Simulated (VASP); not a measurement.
Set up this calculation in VASP 6.6.1, as the native input.

| Quantity | Value |
| --- | --- |
| Task | relaxation of cell and atoms |
| Functional | PBE |
| Potentials or basis | VASP PAW PBE potentials, release 64 (Ni) |
| Cutoff | 520 eV |
| k mesh | 20 × 20 × 20 |
| Occupations | gaussian, width 0.1 eV |
| Spin | no spin polarisation |
| Further INCAR settings | ALGO = Normal; EDIFF = 1e-07; IBRION = 2; EDIFFG = -0.002; NSW = 80; ISIF = 3 |

The structure of Ni lies in POSCAR:

```
Ni                                      
1.0
   -0.0000000000      1.7555863218      1.7555863218
    1.7555863218      0.0000000000      1.7555863218
    1.7555863218      1.7555863218     -0.0000000000
  Ni            
     1
Direct
     0.0000000000000000    0.0000000000000000    0.0000000000000000
```

One way to write it, as run:

INCAR

```
ALGO = Normal
EDIFF = 1E-7
EDIFFG = -0.002
ENCUT = 520
GGA = PE
IBRION = 2
ISIF = 3
ISMEAR = 0
LASPH = True
LCHARG = False
LREAL = False
LWAVE = False
NELM = 60
NSW = 80
PREC = Accurate
SIGMA = 0.1
```

KPOINTS

```
k-points
0
Gamma
  20 20 20
```

Potentials or basis: VASP PAW PBE potentials, release 64 (Ni).

Launch:

```bash
$ cat potpaw_PBE.64/Ni/POTCAR > POTCAR
$ mpirun -np 1 vasp_std > vasp.out
```

Results of the run:

| Item | Value |
| --- | --- |
| Relaxed volume | 10.82 Å³/atom |
| Relaxed cell | a = 2.483 Å, b = 2.483 Å, c = 2.483 Å, α = 60.00°, β = 60.00°, γ = 60.00° |
| Space group after relaxing (to 0.05 Å) | Fm-3m (No. 225) |
| Energy gained by relaxing | 0.0 meV/atom |
| Ionic steps | 3 |
| Pressure after relaxing | 0.0 GPa |
| Band gap on the k mesh | none (metal or under the smearing width) |

Caveat: the run has no spin polarisation.

It took 42 s on 1 thread of Intel(R) Xeon(R) Platinum 8259CL CPU @ 2.50GHz (Skylake/Cascade Lake), with other jobs on the host, peak memory 0.14 GiB.
